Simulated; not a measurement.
Defect calculation, host Si

These are results of an electronic-structure code, DFT PBE, scalar-relativistic, plane waves, PAW, not measurements. Settings: 420 eV cutoff, 3×3×3 k-mesh, Gaussian smearing of 0.01 eV, collinear spin in charge +1, -1 alone.

Host crystal, relaxed:

```yaml
crystal:
  lattice:
    - [0.00000, 2.73505, 2.73505]
    - [2.73505, 0.00000, 2.73505]
    - [2.73505, 2.73505, 0.00000]
  atoms:
    - { symbol: Si, position: [0.75000, 0.75000, 0.75000] }
    - { symbol: Si, position: [0.50000, 0.50000, 0.50000] }
```

Supercell of 32 atoms, rows in host cell vectors: -1 -1 3; 3 -1 -1; -1 3 -1. Atoms relax at the host's cell from a start displaced at random by 0.06 Å near the defect, so other minima may exist. The cell is small, so energies carry finite-size errors of tenths of an eV. The host's Kohn–Sham gap is 0.61 eV. Atoms are taken from and returned to the elements' standard states. Charged cells are corrected for image charges with the computed static dielectric tensor (mean 13.0) and aligned with the host's potential at far atoms (alignment terms reach 0.24 eV; the program doubts the alignment in some charges, where it is up to 0.24 eV). No band-filling term is added, and the Fermi level counts from the host's valence band top.

The defect is a foreign atom on a Si site at (0.750, 0.750, 0.750) of the host cell.

| charge | E_f at the valence band top (eV) | over the neutral state (eV) | moment (μB) | largest move (Å) | atoms near the site |
| --- | --- | --- | --- | --- | --- |
| +2 | 1.31 | 0.31 | 0.00 | 0.06 | 4 Si at 2.42 Å |
| +1 | 0.95 | -0.05 | 0.33 | 0.03 | 4 Si at 2.40 Å |
| 0 | 1.00 | 0.00 | 0.00 | 0.16 | 4 Si at 2.37 Å |
| -1 | 1.50 | 0.50 | 0.10 | 0.09 | 4 Si at 2.35 Å |

Among the charges computed the stable one is +1 at the valence band top, changing to 0 at 0.05 eV, changing to -1 at 0.50 eV. In charge +2 the extra carrier would gain by moving to a band edge of the host, so it isn't bound in the gap. In charge +1, 0, -1 the cell has partly filled bands: a level of the defect may be part filled, the carrier may sit in the host's bands, or levels may cross between the k points, so transitions that involve it are doubtful. Without the alignment that the program doubts, the level (0/-1) would lie at 0.74 eV, outside the gap, so these runs don't decide whether the defect changes charge there. Fractional moments come from partly filled bands of the small cell.

Problem. Which element is it? Judge by the nearest distance in charge 0 and covalent radii.
A. Rb
B. Pd
C. B
D. O
E. Zr

Solution. B. The nearest neighbour is Si at 2.37 Å, and the summed covalent radii with Si are 1.95 Å for B, 1.77 Å for O, 2.50 Å for Pd, 3.31 Å for Rb, 2.86 Å for Zr, so Pd fits best. Bonds can miss such sums by a tenth of an ångström or more.

Cost: 5 runs of about 120 core-minutes in all, on Intel Xeon Processor @ 2.70GHz (shared hosts).